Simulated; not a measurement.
GaSe, 4 atoms in the cell. Symmetry: R3m, No. 160, trigonal system. Conventional cell: a = 3.774 Å, b = 3.774 Å, c = 26.114 Å, α = 90.00°, β = 90.00°, γ = 120.00°. Se (site symmetry 3m) is surrounded by 3 Ga at 2.47 Å. Se (site symmetry 3m) is surrounded by 3 Ga at 2.47 Å. Ga (site symmetry 3m) has 1 Ga at 2.44 Å and 3 Se at 2.47 Å as nearest neighbours. Ga (site symmetry 3m) is surrounded by 1 Ga at 2.44 Å and 3 Se at 2.47 Å. Measurements of this composition are mostly on another form, of space group No. 187.

```yaml
Program: an electronic-structure code
Task: single point
Functional: PBE
Potentials_or_basis: built-in PAW
Cutoff: "420 eV (not typed: the program's choice for these potentials)"
k_mesh: 8 × 8 × 8
Occupations: gaussian, width 0.028 eV
Spin: no spin polarisation
```

Potentials or basis: built-in PAW.

Command:

```sh
$ dft run input.yaml --threads 2 --pin off --max-ram 5632MiB --backend cpu --events-out ev --progress --plain --runs-dir out
```

Hardware: 2 threads of Intel(R) Xeon(R) Processor @ 2.70GHz (shared host).

Q: Estimate the wall time of this run.

A: Run time: 11 s on 2 threads of Intel(R) Xeon(R) Processor @ 2.70GHz (shared host), peak memory 0.49 GiB. Counts: scf iterations 7, plane waves 2111, k points 65, bands 35.
